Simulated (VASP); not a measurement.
# Density of states: other elements

PBE, VASP 6.6.1. Cutoff, mesh and other numerical settings are chosen for each system.

| System | Space group | States at the Fermi level (1/eV/atom) |
|---|---|---|
| Mg | I4/mmm | 0.423 |
| Cu | I4/mmm | 0.310 |
| In | I4/mmm | 0.408 |
| Sn | I4_1/amd | 0.479 |
| Bi | R-3m | 0.053 |

Limits: Spin-orbit coupling is left out, which matters most with heavy elements.

## Input for Cu (I4/mmm)

INCAR.step1:
```
SYSTEM = Cu
GGA = PE ; ISMEAR = 1
SIGMA = 0.1 ; LWAVE = .False.
LCHARG = .True. ; NBANDS = 20
PREC = Accurate ; LASPH = .True.
LREAL = .False. ; ALGO = Normal
EDIFF = 1E-6 ; NELM = 120
GGA_COMPAT = .False. ; ENCUT = 470
LMAXMIX = 4
```

INCAR.step2, as INCAR.step1 but for:
```
- ISMEAR = 1
- SIGMA = 0.1
- LCHARG = .True.
+ ISMEAR = -5
+ LCHARG = .False.
+ NEDOS = 4001
+ LORBIT = 11
+ EMIN = -9.0738
+ EMAX = 15.9262
+ ICHARG = 11
```

KPOINTS.step1:
```
k-points
0
Gamma
  15 15 15
```

KPOINTS.step2:
```
Automatic mesh
0
Gamma
  32 32 32
  0 0 0
```

POSCAR:
```
Cu
1.0
   -1.4427933200      1.4427933200      1.3760814500
    1.4427933200     -1.4427933200      1.3760814500
    1.4427933200      1.4427933200     -1.3760814500
Cu
1
Direct
    0.0000000000      0.0000000000      0.0000000000
```

Commands (each step's output is kept before the next begins):
```
cat potpaw_PBE.64/Cu/POTCAR > POTCAR
cp INCAR.step1 INCAR
cp KPOINTS.step1 KPOINTS
mpirun -np 1 vasp_std > vasp.out
cp INCAR.step2 INCAR
cp KPOINTS.step2 KPOINTS
mpirun -np 1 vasp_std > vasp.out
```

Time and hardware: 5 timed runs behind this took 2.2 to 8.6 min of wall time each (median 3.3 min), on 1 to 4 MPI ranks of various AMD EPYC and Intel Xeon processors. The hosts were shared, so the times are rough.
